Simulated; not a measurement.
Point defect: Mn on a Si site in Si

Theory: DFT PBE, scalar-relativistic, plane waves, PAW. Settings: 420 eV cutoff, 2×2×2 k-mesh, shifted by half a step, Gaussian smearing of 0.02 eV, collinear spin.

Host crystal, relaxed:

```cif
data_structure
_symmetry_space_group_name_H-M 'P 1'
_symmetry_Int_Tables_number 1
_cell_length_a 3.8513
_cell_length_b 3.8513
_cell_length_c 6.3650
_cell_angle_alpha 90.000
_cell_angle_beta 90.000
_cell_angle_gamma 120.000
_cell_volume 81.76
loop_
_atom_site_label
_atom_site_type_symbol
_atom_site_fract_x
_atom_site_fract_y
_atom_site_fract_z
_atom_site_occupancy
Si1 Si 0.33333 0.66667 0.06293 1
Si2 Si 0.66667 0.33333 0.56293 1
Si3 Si 0.33333 0.66667 0.43707 1
Si4 Si 0.66667 0.33333 0.93707 1
```

Supercell of 48 atoms, rows in host cell vectors: -2 -2 1; 2 0 1; 0 2 1. Atoms relax at the host's cell, keeping the symmetry that the supercell leaves at the site. The cell is small, so energies carry finite-size errors of tenths of an eV. The host's Kohn–Sham gap is 0.45 eV. Atoms are taken from and returned to the elements' standard states. Charged cells are corrected for image charges with the computed static dielectric tensor (mean 13.0) and aligned with the host's potential at far atoms (alignment terms reach 0.07 eV). No band-filling term is added, and the Fermi level counts from the host's valence band top.

Defect: Mn on a Si site at (0.333, 0.667, 0.063) of the host cell.

Question: What is the formation energy of the neutral defect?

Answer: 2.19 eV.

Question: Does the neutral defect carry a moment, and how do its surroundings relax?

Answer: It changes the cell's moment by 3.00 μB. The nearest neighbours before are 3 Si at 2.36 Å, 1 Si at 2.38 Å; after relaxation the atoms near the site are 1 Si at 2.37 Å, 3 Si at 2.39 Å; the largest move is 0.09 Å.

Question: Charges +1, 0, -1 were computed. Which is stable where in the gap?

Answer: Among the charges computed the stable one is 0 at the valence band top, changing to -1 at 0.26 eV. In charge +1 the extra carrier would gain by moving to a band edge of the host, so it isn't bound in the gap. In charge -1 the cell has partly filled bands: a level of the defect may be part filled, the carrier may sit in the host's bands, or levels may cross between the k points, so transitions that involve it are doubtful. Levels between neighbouring charges: (+1/0) -0.20 eV, (0/-1) 0.26 eV.

Run times: 6 of the runs behind this (inputs of 2 to 48 atoms) took 1.4 s to 3.3 min of wall time each (median 1.7 min), on 1 to 10 threads of various Arm Neoverse and Intel Xeon processors (where recorded). Among them: PBE single point, 7.5 s on 4 threads; PBE relaxation (3 runs), 1.8 to 3.3 min each on 4 threads. Launch command of the longest: `dft run input.yaml --threads 4 --pin off --max-ram 6144MiB --backend cpu --events-out ev --progress --plain --runs-dir out`. The times give a sense of scale, and aren't a controlled comparison. Some machines were shared, so the times are rough. The program was a development build.
